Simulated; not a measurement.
A relaxation computed with an electronic-structure code, from input to last step.

```yaml
crystal:
  lattice:
    - [3.33, -5.825, 0.0]
    - [3.33, 5.825, 0.0]
    - [-2.0713146338, 0.0, 6.3297121331]
  atoms:
    - { symbol: Ga, position: [0.2131, 0.7267, 0.9967] }
    - { symbol: Ga, position: [0.7267, 0.2131, 0.4967] }
    - { symbol: Ga, position: [0.5798, 0.4202, 0.0] }
    - { symbol: Ga, position: [0.4202, 0.5798, 0.5] }
    - { symbol: Se, position: [0.6161, 0.1017, 0.1073] }
    - { symbol: Se, position: [0.1017, 0.6161, 0.6073] }
    - { symbol: Se, position: [0.2504, 0.414, 0.1116] }
    - { symbol: Se, position: [0.414, 0.2504, 0.6116] }
    - { symbol: Se, position: [0.9481, 0.7895, 0.1368] }
    - { symbol: Se, position: [0.7895, 0.9481, 0.6368] }
basis:
  ecutwfc: 420
kpoints:
  mp_grid: { grid: [6, 6, 4] }
hamiltonian:
  xc: pbe
scf:
  occupations: { method: gaussian, width: 0.02 }
output:
  forces: true
  stress: true
  eigenvalues: true
relax:
  adjacent_minimum: "off"
  f_tol: 0.005
  max_steps: 80
  cell: { stress_tol: 0.05 }
```

```bash
dft run input.yaml --threads 2 --pin off --max-ram 5120MiB --backend cpu --events-out ev --progress --plain --runs-dir out
```

The calculation used DFT PBE, scalar-relativistic, plane waves, PAW.

Of 7 frames 7 are shown, positions in Å and forces in eV/Å; the SCF threshold varies from step to step. Steps run on the plane waves of an earlier cell, with a Pulay correction in the pressure. The basis is chosen afresh for the last frame, the zero of the energies, and at times for earlier ones too; energy and pressure step there, also at an unchanged geometry.

```xyz
10
Lattice="3.3300 -5.8250 0.0000 3.3300 5.8250 0.0000 -2.0713 0.0000 6.3297" Properties=species:S:1:pos:R:3:forces:R:3 pbc="T T T" step=1 free_energy_over_end_meV_per_atom=15.11 pressure_GPa=3.04
Ga    1.0651    2.9917    6.3088    0.1843   -0.3091   -0.1753
Ga    2.1007   -2.9917    3.1440    0.1843    0.3091   -0.1753
Ga    3.3300   -0.9297    0.0000    0.0064   -0.2141   -0.1374
Ga    2.2943    0.9297    3.1649    0.0064    0.2141   -0.1374
Se    2.1680   -2.9964    0.6792    0.0297   -0.1338   -0.0435
Se    1.1324    2.9964    3.8440    0.0297    0.1338   -0.0435
Se    1.9813    0.9530    0.7064   -0.2350    0.0327    0.0992
Se    0.9456   -0.9530    3.8713   -0.2350   -0.0327    0.0992
Se    5.5029   -0.9238    0.8659    0.0147    0.4098    0.2570
Se    4.4672    0.9238    4.0308    0.0147   -0.4098    0.2570
10
Lattice="3.4244 -6.0189 -0.0107 3.4244 6.0189 -0.0107 -2.1504 0.0000 6.4576" Properties=species:S:1:pos:R:3:forces:R:3 pbc="T T T" step=2 free_energy_over_end_meV_per_atom=2.21 pressure_GPa=0.01
Ga    1.0709    3.0203    6.4204   -0.0225   -0.0925   -0.0547
Ga    2.1461   -3.0203    3.1916   -0.0225    0.0925   -0.0547
Ga    3.4230   -1.0202   -0.0070    0.0615   -0.0792   -0.0748
Ga    2.3478    1.0202    3.2218    0.0615    0.0792   -0.0748
Se    2.1857   -3.0703    0.7002    0.0856   -0.0309   -0.0324
Se    1.1105    3.0703    3.9290    0.0856    0.0309   -0.0324
Se    2.1048    0.9325    0.7334   -0.1375    0.0774    0.0247
Se    1.0296   -0.9325    3.9622   -0.1375   -0.0774    0.0247
Se    5.6332   -1.0570    0.8320    0.0129    0.1247    0.1372
Se    4.5580    1.0570    4.0608    0.0129   -0.1247    0.1372
10
Lattice="3.4080 -6.0041 -0.0125 3.4080 6.0041 -0.0125 -2.1436 0.0000 6.4184" Properties=species:S:1:pos:R:3:forces:R:3 pbc="T T T" step=3 free_energy_over_end_meV_per_atom=0.49 pressure_GPa=0.00
Ga    1.0594    3.0184    6.3794    0.0088   -0.0471   -0.0554
Ga    2.1312   -3.0184    3.1701    0.0088    0.0471   -0.0554
Ga    3.4121   -1.0142   -0.0112    0.0288   -0.0282   -0.0513
Ga    2.3403    1.0142    3.1980    0.0288    0.0282   -0.0513
Se    2.1930   -3.0783    0.6798    0.0042   -0.0274    0.0362
Se    1.1213    3.0783    3.8890    0.0042    0.0274    0.0362
Se    2.0630    0.9368    0.7168   -0.0244    0.0329    0.0350
Se    0.9912   -0.9368    3.9260   -0.0244   -0.0329    0.0350
Se    5.6166   -1.0345    0.8524   -0.0173    0.0456    0.0354
Se    4.5448    1.0345    4.0616   -0.0173   -0.0456    0.0354
10
Lattice="3.4013 -5.9947 -0.0116 3.4013 5.9947 -0.0116 -2.1377 0.0000 6.4178" Properties=species:S:1:pos:R:3:forces:R:3 pbc="T T T" step=4 free_energy_over_end_meV_per_atom=0.29 pressure_GPa=0.00
Ga    1.0596    3.0122    6.3761    0.0017   -0.0131   -0.0182
Ga    2.1284   -3.0122    3.1672    0.0017    0.0131   -0.0182
Ga    3.4067   -1.0163   -0.0141    0.0163   -0.0130   -0.0208
Ga    2.3378    1.0163    3.1948    0.0163    0.0130   -0.0208
Se    2.1933   -3.0847    0.6812   -0.0019   -0.0035    0.0178
Se    1.1245    3.0847    3.8901   -0.0019    0.0035    0.0178
Se    2.0513    0.9368    0.7183   -0.0034    0.0039    0.0153
Se    0.9824   -0.9368    3.9272   -0.0034   -0.0039    0.0153
Se    5.6075   -1.0273    0.8593   -0.0127    0.0043    0.0059
Se    4.5386    1.0273    4.0682   -0.0127   -0.0043    0.0059
10
Lattice="3.4024 -5.9909 -0.0100 3.4024 5.9909 -0.0100 -2.1353 0.0000 6.4196" Properties=species:S:1:pos:R:3:forces:R:3 pbc="T T T" step=5 free_energy_over_end_meV_per_atom=0.26 pressure_GPa=0.00
Ga    1.0611    3.0050    6.3752    0.0081   -0.0072   -0.0035
Ga    2.1287   -3.0050    3.1654    0.0081    0.0072   -0.0035
Ga    3.4120   -1.0239   -0.0171    0.0022   -0.0025   -0.0005
Ga    2.3443    1.0239    3.1927    0.0022    0.0025   -0.0005
Se    2.1923   -3.0889    0.6825   -0.0001    0.0023    0.0049
Se    1.1247    3.0889    3.8922   -0.0001   -0.0023    0.0049
Se    2.0549    0.9295    0.7204   -0.0029    0.0051    0.0039
Se    0.9873   -0.9295    3.9302   -0.0029   -0.0051    0.0039
Se    5.6064   -1.0362    0.8702   -0.0073    0.0047   -0.0048
Se    4.5387    1.0362    4.0800   -0.0073   -0.0047   -0.0048
10
Lattice="3.4030 -5.9911 -0.0114 3.4030 5.9911 -0.0114 -2.1383 0.0000 6.4208" Properties=species:S:1:pos:R:3:forces:R:3 pbc="T T T" step=6 free_energy_over_end_meV_per_atom=0.25 pressure_GPa=0.00
Ga    1.0604    3.0037    6.3766   -0.0022    0.0035    0.0012
Ga    2.1296   -3.0037    3.1662   -0.0022   -0.0035    0.0012
Ga    3.4114   -1.0232   -0.0188    0.0019   -0.0011    0.0028
Ga    2.3423    1.0232    3.1916    0.0019    0.0011    0.0028
Se    2.1934   -3.0879    0.6837   -0.0001    0.0000   -0.0005
Se    1.1242    3.0879    3.8941   -0.0001    0.0000   -0.0005
Se    2.0535    0.9305    0.7197    0.0001   -0.0012   -0.0031
Se    0.9843   -0.9305    3.9301    0.0001    0.0012   -0.0031
Se    5.6070   -1.0352    0.8647    0.0003   -0.0011   -0.0005
Se    4.5379    1.0352    4.0751    0.0003    0.0011   -0.0005
10
Lattice="3.4030 -5.9911 -0.0114 3.4030 5.9911 -0.0114 -2.1383 0.0000 6.4208" Properties=species:S:1:pos:R:3:forces:R:3 pbc="T T T" step=7 free_energy_over_end_meV_per_atom=0.00 pressure_GPa=0.00
Ga    1.0604    3.0037    6.3766   -0.0023    0.0035    0.0012
Ga    2.1296   -3.0037    3.1662   -0.0023   -0.0035    0.0012
Ga    3.4114   -1.0232   -0.0188    0.0019   -0.0011    0.0028
Ga    2.3423    1.0232    3.1916    0.0019    0.0011    0.0028
Se    2.1934   -3.0879    0.6837   -0.0001    0.0002   -0.0004
Se    1.1242    3.0879    3.8941   -0.0001   -0.0002   -0.0004
Se    2.0535    0.9305    0.7197    0.0003   -0.0012   -0.0030
Se    0.9843   -0.9305    3.9301    0.0003    0.0012   -0.0030
Se    5.6070   -1.0352    0.8647    0.0001   -0.0013   -0.0006
Se    4.5379    1.0352    4.0751    0.0001    0.0013   -0.0006
```

It took 5.3 min on 2 threads of Intel(R) Xeon(R) Platinum 8488C (Sapphire Rapids), on a shared host, peak memory 1.1 GiB.